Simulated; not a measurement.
BeH₈N₂F₄ — electrostatic potentials at the N nuclei

Cell: a computed structure from the Materials Project (it need not be an observed phase).

Space group Pnma (No. 62); a = 7.5137, b = 6.1048, c = 10.5820 Å.

| site | Wyckoff | site symmetry | x | y | z |
| --- | --- | --- | --- | --- | --- |
| Be | 4c | .m. | 0.7504 | 0.7500 | 0.5828 |
| H5 | 8d | 1 | 0.1697 | 0.3875 | 0.0366 |
| H6 | 8d | 1 | 0.6138 | 0.6137 | 0.1746 |
| H7 | 4c | .m. | 0.4204 | 0.7500 | 0.1361 |
| H10 | 4c | .m. | 0.3834 | 0.7500 | 0.6692 |
| H12 | 4c | .m. | 0.5029 | 0.2500 | 0.7149 |
| H14 | 4c | .m. | 0.6679 | 0.7500 | 0.8853 |
| N37 | 4c | .m. | 0.4647 | 0.2500 | 0.8079 |
| N38 | 4c | .m. | 0.1959 | 0.2500 | 0.0904 |
| F45 | 4c | .m. | 0.2817 | 0.2500 | 0.5630 |
| F46 | 4c | .m. | 0.9550 | 0.7500 | 0.6140 |
| F47 | 8d | 1 | 0.6713 | 0.9648 | 0.6390 |

One atom of each set is listed.

Method: Kohn–Sham DFT, r2SCAN, plane waves and PAW, scalar-relativistic, 500 eV cutoff, Γ-centred 3×4×2 k-points, Fermi–Dirac smearing 0.02 eV.

The potential at a nucleus is that of all electrons and the other nuclei. A higher potential binds the core electrons more strongly, so differences between sites of one element are the initial-state part of core-level shifts.

Problem. Rank the N sites by the potential at the nucleus, lowest first, and give each against the lowest.
A. N37: 4 H at 1.03–1.05 Å
B. N38: 4 H at 1.02–1.06 Å

Solution. A (0.00 V), B (0.24 V).

The largest force is 0.4 eV/Å, so the atoms aren't at the calculated equilibrium and relaxing them would move these values.

The run behind this (60 atoms in its input) took 5.3 min of wall time on one thread of Arm Neoverse N1. Launch command: `dft run input.yaml --threads 1 --pin off --max-ram 2560MiB --backend cpu --events-out ev --progress --plain --runs-dir out`. The host was shared with other jobs. The program was a development build.
